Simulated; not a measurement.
# NbB2: response to a stretch of c alone

How does NbB2 answer a stretch of c alone between -4.5 and +4.5 %? At each strain the rest of the cell is held and the atoms relax, within the symmetry that is left.

Program: an electronic-structure code. Level of theory: DFT PBE, scalar-relativistic, plane waves, PAW. These are calculated values, not measurements.

**Measured values to compare with.**

“Evidence of unconventional superconductivity in the Ni-doped NbB2 system”, 2018, arxiv:1810.09976 reports, for a powder of NbB2: lattice constant a 3.1125 ± 0.0005 Å; lattice constant c 3.2653 ± 0.0004 Å.

How close the calculation comes is told below.

**1. The starting structure**

The structure is hexagonal, space group P6/mmm (No. 191). Conventional cell: a = 3.111 Å, b = 3.111 Å, c = 3.345 Å, α = 90.00°, β = 90.00°, γ = 120.00°. Around Nb (site symmetry 6/mmm) lie 12 B at 2.45 Å. B (site symmetry -6m2) has 3 B at 1.80 Å and 6 Nb at 2.45 Å as nearest neighbours.

As a file:

```cif
data_structure
_symmetry_space_group_name_H-M 'P6/mmm'
_symmetry_Int_Tables_number 191
_cell_length_a 3.1111
_cell_length_b 3.1111
_cell_length_c 3.3452
_cell_angle_alpha 90.000
_cell_angle_beta 90.000
_cell_angle_gamma 120.000
_cell_volume 28.04
loop_
_atom_site_label
_atom_site_type_symbol
_atom_site_symmetry_multiplicity
_atom_site_Wyckoff_symbol
_atom_site_fract_x
_atom_site_fract_y
_atom_site_fract_z
_atom_site_occupancy
Nb1 Nb 1 a 0.00000 0.00000 0.00000 1
B1 B 2 d 0.33333 0.66667 0.50000 1
```

The structure comes from the Materials Project (structure only).

**2. A first look at the start**

Input file input.yaml:

```yaml
crystal:
  lattice:
    - [3.1110939549, 0.0, 0.0]
    - [-1.5555469774, 2.6942863985, 0.0]
    - [0.0, 0.0, 3.34520631]
  atoms:
    - { symbol: Nb, position: [0.0, 0.0, 0.0] }
    - { symbol: B, position: [0.33333333, 0.66666667, 0.5] }
    - { symbol: B, position: [0.66666667, 0.33333333, 0.5] }
basis:
  ecutwfc: 420
kpoints:
  mp_grid: { grid: [6, 6, 6] }
hamiltonian:
  xc: pbe
scf:
  occupations: { method: gaussian, width: 0.1 }
output:
  forces: true
  stress: true
  eigenvalues: true
```

Started as:

```bash
$ dft run input.yaml --threads 1 --pin off --max-ram 1331MiB --backend cpu --events-out ev --progress --plain --runs-dir out
```

What it wrote, shortened:

```text
Warning: RAYON_NUM_THREADS=1 ignored (pool sized by the plan → 1); use --threads N
[...]
Pseudopotentials: kind: paw
Pseudopotential: Nb, paw, valence charge 13, recommended cutoff 420 eV (normal), Nb.paw
Pseudopotential: B, paw, valence charge 3, recommended cutoff 420 eV (normal), B.paw
Functional definition: PBE
[...]
Crystal: 3 atoms, lattice volume = 28.040 Å³
Basis set: ecut = 420 eV, 563 PW (Γ), exchange–correlation on 48×48×48 points (8 copies of the dense FFT grid, shifted against one another)
Bands: 14, of which v1, the nominal top of the filled ones, is band 10 counted from 1 (9 counted from 0)
Symmetry: 24 space group operations
Space group: P6/mmm (ITA 191), of the structure as read, at distance tolerance 3.0e-5 Å
k-points: 28 of 216
[...]
SCF iter   1: F=—  HF=-4866.291763 eV  |F-HF|=—  |Δ(HF+E_count)|=         —  Δρ=3.01e-3  dr2=2.22e-3  ethr=1.77e-3  ⟨swp⟩=5.1  Hψ=2051  notcnv=0
[...]
SCF iter   6: F=-4866.291183 eV  HF=-4866.291183 eV  |F-HF|=2.27e-11  |Δ(HF+E_count)|=  3.96e-10  Δρ=6.56e-7  dr2=2.87e-11  ethr=9.86e-12  ⟨swp⟩=3.1  Hψ=1194  notcnv=0
[...]
SCF converged after 6 iterations
Free energy (F): -4866.291183 eV
[...]
E sigma→0 (E₀):  -4866.288200 eV
Entropy (-TS):   -0.005966 eV (-1.989 meV/atom)
Fermi energy:    18.133233 eV
[...]
--- Forces (eV/Å), atoms counted from 1 ---
  atom   1  Nb    -0.00000000    -0.00000000     0.00000000
  atom   2  B     -0.00000000     0.00000000    -0.00000000
  atom   3  B      0.00000000    -0.00000000     0.00000000
[...]
--- Stress (GPa, compression-positive) ---
       -1.680444       0.000000       0.000000
        0.000000      -1.680444      -0.000000
        0.000000      -0.000000      -1.598608
  P = ⅓ Tr σ = -1.6532 GPa (-16.532 kbar)
--- Band table (eV; the first three rows and the last of 28) ---
  k-point 0: bands = ["-37.5369", "-13.7149", "-13.2898", "-13.2898", "3.9978", "13.9874", "13.9874", "14.0129", "15.0062", "19.4472", "19.4472", "21.2207", "21.2207", "22.4874"]
[...]
```

Wall time 0.73 s (1 thread of an x86-64 CPU, shared host); peak memory 0.37 GiB.

Read-out: pressure -1.7 GPa, largest force 0.00 eV/Å, gap on this mesh none (metal). The gap decides the next run's mesh: 15×15×12 points.

**3. The relaxation**

Edit input.yaml of step 2 so:

```diff
@@ -12,3 +12,3 @@
 kpoints:
-  mp_grid: { grid: [6, 6, 6] }
+  mp_grid: { grid: [15, 15, 12] }
 hamiltonian:
@@ -21 +21,6 @@
   eigenvalues: true
+relax:
+  adjacent_minimum: "off"
+  f_tol: 0.005
+  max_steps: 80
+  cell: { stress_tol: 0.05 }
```

Started as:

```bash
$ dft run input.yaml --threads 1 --pin off --max-ram 1331MiB --backend cpu --events-out ev --progress --plain --runs-dir out
```

What it wrote:

```text
Warning: RAYON_NUM_THREADS=1 ignored (pool sized by the plan → 1); use --threads N
Engine: dft, x86_64-unknown-linux-gnu
[... 4 set-up lines as earlier in the session ...]
  parameter kappa = 0.804
  parameter beta = 0.06672455060314922
  exchange = pbe_x(kappa = kappa, mu = beta*pi^2/3)
  correlation = pbe_c(beta = beta)
Crystal: 3 atoms, lattice volume = 28.040 Å³
Basis set: ecut = 420 eV, 563 PW (Γ), exchange–correlation on 48×48×48 points (8 copies of the dense FFT grid, shifted against one another)
Bands: 14, of which v1, the nominal top of the filled ones, is band 10 counted from 1 (9 counted from 0)
[... 2 set-up lines as earlier in the session ...]
k-points: 189 of 2700
Non-local potential: Nb, projectors of the file, l = 0: 3, l = 1: 2, l = 2: 2, l = 3: 1
Non-local potential: B, projectors of the file, l = 0: 2, l = 1: 2, l = 2: 1
PAW form: soft (Blöchl's): semilocal exchange-correlation on the pseudo side does not see the compensation charge
PAW one-centre angular grid: Nb, 590 points (default); XC on 64 Gauss nodes
PAW one-centre angular grid: B, 110 points (default); XC on 64 Gauss nodes
Initial density: superposition of atomic densities (neutral atoms: chi_scale 0, normalization atom), corrected by the library's trained network
Initial wavefunctions: pseudopotential atomic-orbital guess
Functional: x = pbe(κ = 0.804, μ = 0.2195149727645171), c = pbe(β = 0.06672455060314922)
SCF iter   1: F=—  HF=-4866.306178 eV  |F-HF|=—  |Δ(HF+E_count)|=         —  Δρ=1.41e-3  dr2=3.65e-4  ethr=1.77e-3  ⟨swp⟩=5.2  Hψ=14071  notcnv=0
preconditioner: auto → none  [metal: Δε(μ)=0.031 eV  Ē_g=9.234 eV  σ=0.100 eV  W_gap=0.18  n_scr=8 (ndim 8)  ℏωp=23.3 eV  f_vac=0.000  D(μ)=0.90/eV (n_scr^D=8)  sad-step TF]
SCF iter   2: F=—  HF=-4866.305972 eV  |F-HF|=—  |Δ(HF+E_count)|=   2.05e-4  Δρ=8.52e-4  dr2=1.78e-4  ethr=1.92e-6  ⟨swp⟩=2.0  Hψ=4777  notcnv=0
SCF iter   3: F=—  HF=-4866.305971 eV  |F-HF|=—  |Δ(HF+E_count)|=   1.06e-6  Δρ=2.82e-4  dr2=1.28e-5  ethr=9.36e-7  ⟨swp⟩=2.0  Hψ=4107  notcnv=0
SCF iter   4: F=—  HF=-4866.305967 eV  |F-HF|=—  |Δ(HF+E_count)|=   4.27e-6  Δρ=8.98e-5  dr2=1.11e-6  ethr=6.73e-8  ⟨swp⟩=2.0  Hψ=4117  notcnv=0
SCF iter   5: F=—  HF=-4866.305967 eV  |F-HF|=—  |Δ(HF+E_count)|=   3.47e-7  Δρ=2.69e-5  dr2=1.05e-7  ethr=5.82e-9  ⟨swp⟩=2.0  Hψ=4360  notcnv=0
SCF iter   6: F=-4866.305967 eV  HF=-4866.305967 eV  |F-HF|=3.13e-9  |Δ(HF+E_count)|=   4.67e-8  Δρ=6.36e-6  dr2=4.78e-9  ethr=5.26e-10  ⟨swp⟩=5.1  Hψ=8683  notcnv=0
SCF 1 converged in 6 iterations: F = -4866.305967 eV  dr2 = 4.78e-9
relax step   1: F+E_penalty+E_count = -4866.30596674 eV  Δ(F+E_penalty+E_count) = +0.000e0 eV  max|allowed force component| = 1.974e-16 eV/Å  Δτ_max = 0.0000 Å  P = -1.866 GPa  Ω = 28.040 Å³  (6 SCF iters, dr2 threshold 1.00e-7 eV, accepted)
Crystal: 3 atoms, lattice volume = 27.790 Å³
Basis set: ecut = 420 eV, 551 PW (Γ), exchange–correlation on 48×48×48 points (8 copies of the dense FFT grid, shifted against one another)
Initial density: handed on by an earlier stage of this run
Initial wavefunctions: those handed on with the density
iter 1 solved again at ethr=6.46e-6 eV; its pass at ethr=3.10e-3 eV (dr2=1.23e-3 eV) is discarded
SCF iter   1: F=—  HF=-4866.307760 eV  |F-HF|=—  |Δ(HF+E_count)|=         —  Δρ=1.48e-3  dr2=1.22e-3  ethr=6.46e-6  ⟨swp⟩=2.0  Hψ=16529  notcnv=0
preconditioner: auto → none  [metal: Δε(μ)=0.020 eV  Ē_g=9.326 eV  σ=0.100 eV  W_gap=0.11  n_scr=8 (ndim 8)  ℏωp=23.4 eV  f_vac=0.000  D(μ)=0.90/eV (n_scr^D=8)]
SCF iter   2: F=—  HF=-4866.307476 eV  |F-HF|=—  |Δ(HF+E_count)|=   2.84e-4  Δρ=5.68e-4  dr2=1.47e-4  ethr=6.42e-6  ⟨swp⟩=2.0  Hψ=3228  notcnv=0
SCF iter   3: F=—  HF=-4866.307437 eV  |F-HF|=—  |Δ(HF+E_count)|=   3.87e-5  Δρ=1.12e-4  dr2=3.24e-6  ethr=7.72e-7  ⟨swp⟩=2.1  Hψ=3142  notcnv=0
iter 4 did not close the SCF: its close was put off for the readings that it lacked (scf_convergence_deferred on its scf_iter line)
SCF iter   4: F=-4866.307436 eV  HF=-4866.307436 eV  |F-HF|=1.14e-8  |Δ(HF+E_count)|=   6.04e-7  Δρ=2.22e-5  dr2=5.70e-8  ethr=1.71e-8  ⟨swp⟩=2.3  Hψ=3639  notcnv=0
iter 5 did not close the SCF: its close was put off for the readings that it lacked (scf_convergence_deferred on its scf_iter line)
SCF iter   5: F=-4866.307436 eV  HF=-4866.307436 eV  |F-HF|=1.10e-9  |Δ(HF+E_count)|=   1.94e-8  Δρ=3.53e-6  dr2=2.44e-9  ethr=3.00e-10  ⟨swp⟩=2.5  Hψ=4348  notcnv=0
SCF iter   6: F=-4866.307436 eV  HF=-4866.307436 eV  |F-HF|=3.64e-12  |Δ(HF+E_count)|=  9.28e-11  Δρ=3.72e-7  dr2=1.66e-11  ethr=1.28e-11  ⟨swp⟩=1.4  Hψ=7313  notcnv=0
SCF 2 converged in 6 iterations: F = -4866.307436 eV  dr2 = 1.66e-11
relax step   2: F+E_penalty+E_count = -4866.30743628 eV  Δ(F+E_penalty+E_count) = -1.470e-3 eV  max|allowed force component| = 2.961e-16 eV/Å  Δτ_max = 0.0000 Å  P = +0.579 GPa  Ω = 27.790 Å³  energy of the carried Pulay correction = +3.135e-4 eV  (6 SCF iters, dr2 threshold 3.00e-7 eV, accepted)
Crystal: 3 atoms, lattice volume = 27.851 Å³
iter 1 solved again at ethr=3.22e-7 eV; its pass at ethr=3.10e-3 eV (dr2=6.12e-5 eV) is discarded
SCF iter   1: F=—  HF=-4866.307564 eV  |F-HF|=—  |Δ(HF+E_count)|=         —  Δρ=3.54e-4  dr2=6.59e-5  ethr=3.22e-7  ⟨swp⟩=2.0  Hψ=16123  notcnv=0
preconditioner: auto → none  [metal: Δε(μ)=0.016 eV  Ē_g=9.294 eV  σ=0.100 eV  W_gap=0.09  n_scr=8 (ndim 8)  ℏωp=23.3 eV  f_vac=0.000  D(μ)=0.89/eV (n_scr^D=8)]
SCF iter   2: F=—  HF=-4866.307548 eV  |F-HF|=—  |Δ(HF+E_count)|=   1.59e-5  Δρ=1.35e-4  dr2=7.14e-6  ethr=3.22e-7  ⟨swp⟩=2.4  Hψ=3448  notcnv=0
iter 3 did not close the SCF: its close was put off for the readings that it lacked (scf_convergence_deferred on its scf_iter line)
SCF iter   3: F=-4866.307546 eV  HF=-4866.307546 eV  |F-HF|=9.79e-8  |Δ(HF+E_count)|=   1.67e-6  Δρ=3.25e-5  dr2=2.21e-7  ethr=3.76e-8  ⟨swp⟩=2.2  Hψ=3252  notcnv=0
iter 4 did not close the SCF: its close was put off for the readings that it lacked (scf_convergence_deferred on its scf_iter line)
SCF iter   4: F=-4866.307546 eV  HF=-4866.307546 eV  |F-HF|=2.46e-10  |Δ(HF+E_count)|=   2.15e-8  Δρ=5.25e-6  dr2=3.48e-9  ethr=1.17e-9  ⟨swp⟩=2.3  Hψ=3782  notcnv=0
iter 5 did not close the SCF: its close was put off for the readings that it lacked (scf_convergence_deferred on its scf_iter line)
SCF iter   5: F=-4866.307546 eV  HF=-4866.307546 eV  |F-HF|=1.82e-12  |Δ(HF+E_count)|=  8.00e-10  Δρ=7.12e-7  dr2=5.91e-11  ethr=1.83e-11  ⟨swp⟩=2.4  Hψ=4437  notcnv=0
SCF iter   6: F=-4866.307546 eV  HF=-4866.307546 eV  |F-HF|=9.09e-13  |Δ(HF+E_count)|=  1.91e-11  Δρ=8.42e-8  dr2=1.44e-12  ethr=1.00e-12  ⟨swp⟩=1.1  Hψ=6316  notcnv=0
SCF 3 converged in 6 iterations: F = -4866.307546 eV  dr2 = 1.44e-12
relax step   3: F+E_penalty+E_count = -4866.30754646 eV  Δ(F+E_penalty+E_count) = -1.102e-4 eV  max|allowed force component| = 1.110e-16 eV/Å  Δτ_max = 0.0000 Å  P = -0.012 GPa  Ω = 27.851 Å³  energy of the carried Pulay correction = +2.378e-4 eV  (6 SCF iters, dr2 threshold 3.00e-7 eV, accepted)
Initial wavefunctions: pseudopotential atomic-orbital guess (no wavefunctions were taken with the density)
iter 1 solved again at ethr=2.15e-8 eV; its pass at ethr=3.10e-3 eV (dr2=4.08e-6 eV) is discarded
SCF iter   1: F=—  HF=-4866.307328 eV  |F-HF|=—  |Δ(HF+E_count)|=         —  Δρ=1.80e-5  dr2=1.07e-8  ethr=2.15e-8  ⟨swp⟩=3.0  Hψ=21157  notcnv=0
preconditioner: auto → none  [metal: Δε(μ)=0.016 eV  Ē_g=9.296 eV  σ=0.100 eV  W_gap=0.09  n_scr=8 (ndim 8)  ℏωp=23.3 eV  f_vac=0.000  D(μ)=0.89/eV (n_scr^D=8)]
SCF iter   2: F=—  HF=-4866.307329 eV  |F-HF|=—  |Δ(HF+E_count)|=   6.11e-7  Δρ=9.08e-6  dr2=2.32e-9  ethr=5.63e-11  ⟨swp⟩=2.1  Hψ=4110  notcnv=0
SCF iter   3: F=—  HF=-4866.307329 eV  |F-HF|=—  |Δ(HF+E_count)|=   1.20e-8  Δρ=8.98e-7  dr2=3.04e-11  ethr=1.22e-11  ⟨swp⟩=2.0  Hψ=3686  notcnv=0
iter 4 did not close the SCF: its close was put off for the readings that it lacked (scf_convergence_deferred on its scf_iter line)
SCF iter   4: F=-4866.307329 eV  HF=-4866.307329 eV  |F-HF|=9.09e-13  |Δ(HF+E_count)|=  1.17e-10  Δρ=6.42e-8  dr2=3.57e-13  ethr=1.00e-12  ⟨swp⟩=1.0  Hψ=2656  notcnv=0
iter 5 did not close the SCF: its close was put off for the readings that it lacked (scf_convergence_deferred on its scf_iter line)
SCF iter   5: F=-4866.307329 eV  HF=-4866.307329 eV  |F-HF|=1.82e-12  |Δ(HF+E_count)|=    0.00e0  Δρ=9.82e-9  dr2=2.61e-14  ethr=1.00e-12  ⟨swp⟩=1.0  Hψ=2646  notcnv=0
iter 6 did not close the SCF: its close was put off for the readings that it lacked (scf_convergence_deferred on its scf_iter line)
SCF iter   6: F=-4866.307329 eV  HF=-4866.307329 eV  |F-HF|=9.09e-13  |Δ(HF+E_count)|=    0.00e0  Δρ=1.98e-9  dr2=9.52e-16  ethr=1.00e-12  ⟨swp⟩=1.0  Hψ=2646  notcnv=0
iter 7 did not close the SCF: its close was put off for the readings that it lacked (scf_convergence_deferred on its scf_iter line)
SCF iter   7: F=-4866.307329 eV  HF=-4866.307329 eV  |F-HF|=2.73e-12  |Δ(HF+E_count)|=  9.09e-13  Δρ=4.59e-10  dr2=1.42e-17  ethr=1.00e-12  ⟨swp⟩=1.0  Hψ=2646  notcnv=0
SCF iter   8: F=-4866.307329 eV  HF=-4866.307329 eV  |F-HF|=9.09e-13  |Δ(HF+E_count)|=  1.82e-12  Δρ=1.08e-10  dr2=6.17e-18  ethr=1.00e-12  ⟨swp⟩=1.5  Hψ=6254  notcnv=0
SCF 4 converged in 8 iterations: F = -4866.307329 eV  dr2 = 6.17e-18
relax step   4: F+E_penalty+E_count = -4866.30732862 eV  Δ(F+E_penalty+E_count) = +2.178e-4 eV  max|allowed force component| = 1.727e-16 eV/Å  Δτ_max = 0.0000 Å  P = -0.021 GPa  Ω = 27.851 Å³  stress off target by 3.15e-2 GPa  SCF on the basis re-selected at this cell (its energy is not comparable with the rows above)  (8 SCF iters)
basis re-selected at this cell: Δ(F+E_penalty+E_count) = +2.178e-4 eV, ΔP = -0.010 GPa vs the last step (what re-selecting the basis moved, of the pressure what is left beyond the Pulay correction that the steps carried, after the strain that the cell walked since its last selection, with what the two solves' SCF thresholds leave and, on support functions, any second-order correction that the steps lacked; it is no measure of the basis error at this ecutwfc). This SCF's stress stands 3.15e-2 GPa from its target on what of the cell is left free (relax.cell.stress_tol is 5.00e-2 GPa) and its largest allowed force component is 1.73e-16 eV/Å (relax.f_tol is 5.00e-3 eV/Å): within both
SCF converged after 8 iterations
Free energy (F): -4866.307329 eV
Harris-Foulkes:  -4866.307329 eV  (|F-HF|=9.09e-13)
Internal energy: -4866.302869 eV  (E = F + TS)
E sigma→0 (E₀):  -4866.305099 eV
Entropy (-TS):   -0.004460 eV (-1.487 meV/atom)
Fermi energy:    18.350704 eV
--- Per-component energies (eV) ---
  E_band       = -21.281461
  E_kinetic    = 496.973054
  E_local      = -711.697657  (includes V_loc(G=0)·N_el)
  E_nonlocal   = 140.521081
  E_hartree    = 229.096352
  E_xc         = -242.482468
  E_vxc        = -292.907891  (∫ρ·V_xc dr)
  E_paw        = -3230.297726  (= ΣΔE_a)
  E_vpaw       = -112.362756  (= ΣTr[D̂ρ^β])
  E_aug_tail   = 0.000004  (compensation charges beyond the density's cutoff)
  E_ewald      = -1548.415510
  E_smearing   = -0.004460  (= −TS)
  E_closure    = -0.000000  (closes the sum)
  Σ components = -4866.307329   (vs F -4866.307329, Δ=0.00e0)
--- Forces (eV/Å), atoms counted from 1 ---
  atom   1  Nb     0.00000000    -0.00000000     0.00000000
  atom   2  B     -0.00000000    -0.00000000     0.00000000
  atom   3  B      0.00000000     0.00000000    -0.00000000
  max |Σ_I F_I| component: 3.70e-17 eV/Å
--- Stress (GPa, compression-positive) ---
       -0.016399       0.000000       0.000000
        0.000000      -0.016399       0.000000
        0.000000       0.000000      -0.031506
  P = ⅓ Tr σ = -0.0214 GPa (-0.214 kbar)
--- Band table (eV; the first three rows and the last of 189) ---
  k-point 0: bands = ["-37.4141", "-13.5990", "-13.1612", "-13.1612", "4.0956", "14.0693", "14.0693", "14.1128", "15.1736", "19.5778", "19.5778", "21.4119", "21.4119", "22.6113"]
  k-point 1: bands = ["-37.4127", "-13.6230", "-13.1593", "-13.1593", "4.2056", "13.6106", "14.1464", "14.1464", "15.6192", "19.1525", "19.1525", "21.1708", "21.1708", "22.6373"]
  k-point 2: bands = ["-37.4087", "-13.6879", "-13.1542", "-13.1542", "4.5222", "12.7341", "14.3764", "14.3764", "16.3623", "18.3682", "18.3682", "20.5288", "20.5288", "22.6306"]
  k-point 188: bands = ["-37.2969", "-13.7518", "-13.6167", "-13.6167", "8.2220", "8.2220", "12.1760", "14.0513", "14.0513", "20.5230", "22.8560", "22.8560", "23.3276", "23.3276"]
--- Relaxed structure (3 steps of the walk, 3 accepted, 1 SCFs on fresh bases) ---
  F+E_penalty+E_count = -4866.30732862 eV   max|allowed force component| = 1.727e-16 eV/Å   (the final SCF, on the basis selected at the relaxed cell)
  cell:  # Å, volume = 27.8510 Å³
    - [3.1081435990171973, -2.8840134135530532e-11, -5.916727977941521e-34]
    - [-1.5540717994836224, 2.6917313153733073, 4.097038819182977e-34]
    - [-5.655081403879326e-34, 1.4137703509698315e-34, 3.3289610536894596]
  atoms:
    - { symbol: Nb, position: [3.0315375562486496e-34, 2.6805751965732414e-35, 7.396509418868966e-36] }
    - { symbol: B, position: [0.3333333333333333, 0.6666666666666666, 0.49999999999999994] }
    - { symbol: B, position: [0.6666666666666666, 0.3333333333333333, 0.49999999999999994] }
```

Wall time 14 s (1 thread of an x86-64 CPU, shared host); peak memory 0.46 GiB.

Step by step:

| step | E - E(step 1) (eV/cell) | largest force component (eV/Å) | pressure (GPa) | volume (Å³) |
| --- | --- | --- | --- | --- |
| 1 | 0.0000 | 0.0000 | -1.87 | 28.04 |
| 2 | -0.0015 | 0.0000 | 0.58 | 27.79 |
| 3 | -0.0016 | 0.0000 | -0.01 | 27.85 |
| 4 | -0.0014 | 0.0000 | -0.02 | 27.85 |

Step 1 is the start. Step 4 repeats the geometry before it on a plane-wave basis chosen anew for that cell, so its energy need not be comparable with the rows above.

|  | before | after | change |
| --- | --- | --- | --- |
| a (Å) | 3.111 | 3.108 | -0.1 % |
| b (Å) | 3.111 | 3.108 | -0.1 % |
| c (Å) | 3.345 | 3.329 | -0.5 % |
| volume (Å³/atom) | 9.35 | 9.28 | -0.7 % |
| shortest distance (Å) | 1.796 | 1.794 | -0.1 % |
| space group (0.01 Å) | P6/mmm | P6/mmm | same |

Forces and stress were held to the start's 24 operations: a distortion of lower symmetry was not tested.

**4. Reference cell for the strains**

Input file input.yaml:

```yaml
crystal:
  lattice:
    - [3.108143599, 0.0, 0.0]
    - [-1.5540717995, 2.6917313154, 0.0]
    - [0.0, 0.0, 3.3289610537]
  atoms:
    - { symbol: Nb, position: [0.0, 0.0, 0.0] }
    - { symbol: B, position: [0.3333333333, 0.6666666667, 0.5] }
    - { symbol: B, position: [0.6666666667, 0.3333333333, 0.5] }
basis:
  ecutwfc: 420
kpoints:
  mp_grid: { grid: [15, 15, 12] }
hamiltonian:
  xc: pbe
scf:
  occupations: { method: gaussian, width: 0.1 }
output:
  forces: true
  stress: true
  eigenvalues: true
```

Started as:

```bash
$ dft run input.yaml --threads 1 --pin off --max-ram 1331MiB --backend cpu --events-out ev --progress --plain --runs-dir out
```

What it wrote, shortened:

```text
Warning: RAYON_NUM_THREADS=1 ignored (pool sized by the plan → 1); use --threads N
[...]
[... 4 set-up lines as earlier in the session ...]
[...]
Crystal: 3 atoms, lattice volume = 27.851 Å³
Basis set: ecut = 420 eV, 551 PW (Γ), exchange–correlation on 48×48×48 points (8 copies of the dense FFT grid, shifted against one another)
Bands: 14, of which v1, the nominal top of the filled ones, is band 10 counted from 1 (9 counted from 0)
[... 2 set-up lines as earlier in the session ...]
k-points: 189 of 2700
[...]
SCF iter   1: F=—  HF=-4866.307547 eV  |F-HF|=—  |Δ(HF+E_count)|=         —  Δρ=1.44e-3  dr2=4.10e-4  ethr=1.77e-3  ⟨swp⟩=5.2  Hψ=14092  notcnv=0
[...]
SCF iter   6: F=-4866.307329 eV  HF=-4866.307329 eV  |F-HF|=2.02e-9  |Δ(HF+E_count)|=   3.90e-8  Δρ=5.17e-6  dr2=3.13e-9  ethr=4.58e-10  ⟨swp⟩=3.2  Hψ=10518  notcnv=0
[...]
SCF converged after 6 iterations
Free energy (F): -4866.307329 eV
[...]
E sigma→0 (E₀):  -4866.305099 eV
Entropy (-TS):   -0.004460 eV (-1.487 meV/atom)
Fermi energy:    18.350693 eV
[...]
--- Forces (eV/Å), atoms counted from 1 ---
  atom   1  Nb     0.00000000     0.00000000     0.00000000
  atom   2  B     -0.00000000    -0.00000000     0.00000000
  atom   3  B     -0.00000000     0.00000000     0.00000000
[...]
--- Stress (GPa, compression-positive) ---
       -0.016642      -0.000000       0.000000
       -0.000000      -0.016642       0.000000
        0.000000       0.000000      -0.031656
  P = ⅓ Tr σ = -0.0216 GPa (-0.216 kbar)
--- Band table (eV; the first three rows and the last of 189) ---
  k-point 0: bands = ["-37.4142", "-13.5991", "-13.1612", "-13.1612", "4.0955", "14.0693", "14.0693", "14.1128", "15.1736", "19.5778", "19.5778", "21.4119", "21.4119", "22.6112"]
[...]
```

It took 3.2 s on 1 thread of an x86-64 CPU, shared host; peak memory 0.44 GiB.

The crystal is set up in a cell of 3 atoms whose axes suit the strains; its energy is the zero of the series.

(Continued in part 2 of 2.)
